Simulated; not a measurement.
HgS:

```
CELL_PARAMETERS angstrom
0.00000 2.79076 2.79076
2.79076 0.00000 2.79076
2.79076 2.79076 0.00000
ATOMIC_POSITIONS crystal
Hg 0.00000 0.00000 0.00000
S 0.50000 0.50000 0.50000
```

Measurements of this composition are mostly on another form, of space group No. 152.

* Program: an electronic-structure code
* Task: relaxation of cell and atoms
* Functional: LDA
* Potentials or basis: built-in PAW
* Cutoff: 420 eV (not typed: the program's choice for these potentials)
* k mesh: 8 × 8 × 8
* Occupations: fermi-dirac, width 0.05 eV
* Spin: no spin polarisation

At the start: volume 21.74 Å³/atom.

Q: How do energy, volume and symmetry change on relaxing?

A: It ends after 6 steps and the volume is 19.65 Å³/atom (-9.6 %); space group Fm-3m (No. 225, to 0.05 Å).

Step by step:
| step | energy change (eV) | largest force (eV/Å) | volume (Å³) |
| --- | --- | --- | --- |
| 1 | 0.0000 | 0.0000 | 43.47 |
| 2 | -0.0733 | 0.0000 | 37.35 |
| 3 | -0.1023 | 0.0000 | 39.74 |
| 4 | -0.1037 | 0.0000 | 39.35 |
| 5 | -0.1037 | 0.0000 | 39.31 |
| 6 | -0.1029 | 0.0000 | 39.31 |

Final structure:
```xyz
2
Lattice="0.0000 2.6987 2.6987 2.6987 0.0000 2.6987 2.6987 2.6987 0.0000" Properties=species:S:1:pos:R:3 pbc="T T T"
Hg    0.0000    0.0000    0.0000
S     2.6987    2.6987    2.6987
```

Caveat: the plane-wave basis is chosen anew once the cell has moved, so the energies of steps on either side of that aren't comparable; the PAW data sets come from PBE, with cores solved anew for the run's functional, which leaves a small shift of forces and pressure.

Timing: the LDA cell relaxation behind this (2 atoms in its input) took 3.2 s of wall time on 2 threads of AMD EPYC 7R43 (Zen 3), with a peak memory of 0.34 GiB. Command: `dft run input.yaml --threads 2 --pin off --max-ram 5632MiB --backend cpu --events-out ev --progress --plain --runs-dir out`. The host was shared, and the program was a development build.
